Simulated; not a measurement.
Crystal: NbTe2.

```
Te Nb
1.0
     3.72046    0.00000    0.00000
    -1.86023    3.22202    0.00000
     0.00000    0.00000    7.14827
Te Nb
2 1
Direct
  0.33333 0.66667 0.25437
  0.66667 0.33333 0.74563
  0.00000 0.00000 0.00000
```

Measurements of this composition are mostly on another form, of space group No. 12.

Base run:

* Program: an electronic-structure code
* Functional: PBEsol
* Potentials or basis: built-in PAW
* Cutoff: 420 eV (not typed: the program's choice for these potentials)
* k mesh: 8 × 8 × 4
* Occupations: fermi-dirac, width 0.05 eV
* Spin: no spin polarisation

Its results: band gap on the k mesh none (metal or under the smearing width); pressure -3.5 GPa; largest force 0.131 eV/Å.

Task: The run is repeated on the same cell with these changes: hubbard terms from none to Nb d U = 3 eV; hubbard projectors from none to ortho-atomic (the default). What comes out?

Result: Band gap on the k mesh none (metal or under the smearing width); pressure -2.8 GPa; largest force 0.110 eV/Å.

Caveats: spin-orbit coupling is left out, which moves the levels of the heavy elements; this functional lacks dispersion, which binds the layers, so the pressure and a relaxed spacing across them are unreliable; the PAW data sets come from PBE, with cores solved anew for the run's functional, which leaves a small shift of forces and pressure; U without spin polarisation on a metal has little footing (some runs); the U is typed as a test and isn't derived for this compound (some runs).

Wall time of the runs with 3 atoms in the input: PBEsol+U band structure, 13 s; PBEsol band structure, 14 s. They ran on 2 threads of Intel Xeon at 2.5 GHz (Skylake/Cascade Lake). Launch command: `dft run input.yaml --threads 2 --pin off --max-ram 5632MiB --backend cpu --events-out ev --progress --plain --runs-dir out`. Each time covers all that its run computed. The hosts were shared, so the times are rough. The program was a development build.
